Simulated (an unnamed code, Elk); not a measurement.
## Density of states of PtRh

```
CELL_PARAMETERS angstrom
1.37026 0.79112 4.47624
-1.37026 0.79112 4.47624
0.00000 -1.58224 4.47624
ATOMIC_POSITIONS crystal
Rh 0.50000 0.50000 0.50000
Pt 0.00000 0.00000 0.00000
```

Structure from Materials Project entry mp-1219734 (possibly hypothetical), not relaxed further.

Spin polarisation is left out, and whether a magnetic state lies lower isn't shown here.

Spin–orbit coupling is left out, though it moves levels of the heavy atoms by tenths of an eV or more.

All numbers below come from Elk 11.2.3 with local patches, DFT, PBE, all-electron APW+lo, Dirac cores, scalar-relativistic bands.

The runs use a Γ-centred 12×12×12 k mesh, Fermi–Dirac smearing of 0.0272 eV, R·Kmax = 8 on the mean sphere radius, lmax = 10, no spin polarisation; the unnamed code's LAPW agrees with Elk's plain run of this crystal in finding no gap (where the two part, Elk's levels and gaps are left out).

States per eV and cell, averaged over 0.4 eV, from -9.4 to 5.9 eV, with energies (bin centres) from the Fermi level; empty bins are left out. The partial columns, the largest 5 alone, are parts inside the muffin-tin spheres by angular momentum, or the part between the spheres (interstitial), summed over atoms of an element.

```
E (eV)  total  Pt d  Rh d  interstitial  Pt s  Pt p
  -9.3   0.03  0.00  0.00          0.02  0.01  0.00
  -8.9   0.10  0.00  0.00          0.05  0.03  0.00
  -8.5   0.16  0.01  0.00          0.08  0.06  0.00
  -8.1   0.22  0.01  0.00          0.11  0.08  0.01
  -7.7   0.27  0.02  0.01          0.13  0.09  0.01
  -7.4   0.36  0.04  0.02          0.16  0.10  0.01
  -7.0   0.79  0.23  0.06          0.30  0.15  0.02
  -6.6   1.39  0.54  0.14          0.47  0.17  0.03
  -6.2   1.92  0.82  0.27          0.60  0.11  0.03
  -5.8   2.88  1.23  0.54          0.86  0.07  0.04
  -5.4   3.18  1.41  0.65          0.89  0.05  0.05
  -5.0   2.36  1.05  0.55          0.62  0.03  0.04
  -4.7   2.22  1.01  0.53          0.55  0.03  0.05
  -4.3   2.88  1.30  0.75          0.67  0.03  0.07
  -3.9   2.71  1.20  0.77          0.59  0.03  0.07
  -3.5   3.35  1.37  1.12          0.68  0.03  0.08
  -3.1   3.72  1.46  1.38          0.70  0.02  0.07
  -2.7   2.91  1.00  1.22          0.55  0.02  0.06
  -2.3   2.74  0.95  1.15          0.50  0.01  0.07
  -2.0   2.72  1.00  1.13          0.45  0.01  0.06
  -1.6   2.62  0.87  1.27          0.37  0.01  0.04
  -1.2   2.85  0.93  1.47          0.36  0.01  0.04
  -0.8   2.41  0.82  1.26          0.25  0.01  0.02
  -0.4   2.66  0.98  1.40          0.22  0.01  0.02
   0.0   3.25  1.26  1.71          0.22  0.01  0.02
   0.4   2.96  1.00  1.73          0.18  0.01  0.02
   0.7   1.22  0.36  0.70          0.11  0.02  0.02
   1.1   0.58  0.15  0.27          0.10  0.02  0.03
   1.5   0.56  0.15  0.22          0.11  0.02  0.03
   1.9   0.56  0.14  0.19          0.12  0.02  0.04
   2.3   0.56  0.14  0.17          0.14  0.03  0.04
   2.7   0.56  0.13  0.15          0.15  0.03  0.04
   3.1   0.53  0.12  0.13          0.15  0.03  0.04
   3.4   0.50  0.11  0.12          0.15  0.03  0.04
   3.8   0.50  0.10  0.11          0.15  0.04  0.04
   4.2   0.48  0.09  0.10          0.16  0.04  0.04
   4.6   0.45  0.08  0.09          0.15  0.03  0.05
   5.0   0.41  0.07  0.08          0.14  0.02  0.05
   5.4   0.39  0.06  0.07          0.14  0.03  0.05
   5.8   0.39  0.06  0.07          0.14  0.03  0.05
```

Which of the resolved shells contributes most within 0.3 eV of the Fermi level?

Rh d, with 54 % of all states there; Pt d follows with 38 %.

Where is the centre of the filled Pt d states between -15 eV and the top of the filled states?

-3.48 eV from the Fermi level.

Wall time with 2 atoms in the input: unnamed code, 3.1 min on one thread of Arm Neoverse V1. Time covers all that its run computed. Some hosts were shared, and the unnamed code was a development build.
